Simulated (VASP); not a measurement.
# Can a plain input be trusted? Energy difference of two geometries, 10 materials

Plain means here: the program's defaults. The error is the difference from a run with the tightest settings of the same material.

| Material | Functional | Tolerance | Energy difference: error (meV/atom) | Worst error over its tolerance |
|---|---|---|---|---|
| AlP (F-43m) | PBE | energy difference within 0.5 meV/atom | 2.92 | 5.8 |
| Ti (Im-3m) | PBEsol | energy difference within 2.5 meV/atom | 2.0 | 0.8 |
| CdSe (F-43m) | LDA | energy difference within 0.125 meV/atom | 1.61 | 13 |
| Hf (P6_3/mmc) | PBE | energy difference within 0.5 meV/atom | 2.70 | 5.4 |
| Na (Im-3m) | PBEsol | energy difference within 0.5 meV/atom | 1.66 | 3.3 |
| BeTe (F-43m) | r2SCAN | energy difference within 2.5 meV/atom | 0.8 | 0.31 |
| BP (F-43m) | PBEsol | energy difference within 0.5 meV/atom | 0.28 | 0.57 |
| ZnS (F-43m) | PBE | energy difference within 0.5 meV/atom | 0.21 | 0.41 |
| Be (Im-3m) | PBEsol | energy difference within 0.5 meV/atom | 0.53 | 1.1 |
| NaCl (Pm-3m) | RPBE | energy difference within 0.5 meV/atom | 1.07 | 2.1 |

6 of the 10 plain inputs miss the tolerance; the largest miss is CdSe (F-43m), at 13 times it.

## A tuned input: CdSe (F-43m), energy difference of two geometries

LDA, energy difference of two geometries; PAW potentials Cd, Se (LDA set).

INCAR:
```
ALGO = All ; EDIFF = 0.001
EFERMI = MIDGAP ; ENCUT = 480
GGA = CA ; GGA_COMPAT = F
ISEARCH = 1 ; ISIF = 2
ISMEAR = 0 ; LASPH = F
LCHARG = F ; LREAL = F
LWAVE = F ; NELM = 120
PREC = Normal ; SIGMA = 0.03
```

KPOINTS:
```
Automatic mesh
0
Gamma
  8 8 8
  0 0 0
```

POSCAR.step1:
```
CdSe
1.0
    0.0000000000      3.0702711986      3.0702711986
    3.0702711986      0.0000000000      3.0702711986
    3.0702711986      3.0702711986      0.0000000000
Cd Se
1 1
Direct
    0.0000000000      0.0000000000      0.0000000000
    0.2500000000      0.2500000000      0.2500000000
```

POSCAR.step2:
```
CdSe
1.0
    0.0000000000      3.1304878824      3.1304878824
    3.1304878824      0.0000000000      3.1304878824
    3.1304878824      3.1304878824      0.0000000000
Cd Se
1 1
Direct
    0.0000000000      0.0000000000      0.0000000000
    0.2500000000      0.2500000000      0.2500000000
```

Commands (each step's output is kept before the next begins):
```
cat potpaw_LDA.64/Cd/POTCAR potpaw_LDA.64/Se/POTCAR > POTCAR
cp POSCAR.step1 POSCAR
mpirun -np 1 vasp_std > vasp.out
cp POSCAR.step2 POSCAR
mpirun -np 1 vasp_std > vasp.out
```

Wall time of the runs: PBEsol relaxation (4 runs), 3.1 to 12 min each on one MPI rank; RPBE relaxation (2 atoms), 9.2 min on one MPI rank; LDA relaxation (2 atoms), 9.6 min on one MPI rank; PBE relaxation (3 runs, 2 atoms), 3.2 to 18 min each on one MPI rank; r2SCAN relaxation (2 atoms), 19 min on 2 MPI ranks. They ran on various AMD EPYC and Intel Xeon processors. This isn't a like-for-like benchmark. The hosts were shared, so the times are rough.
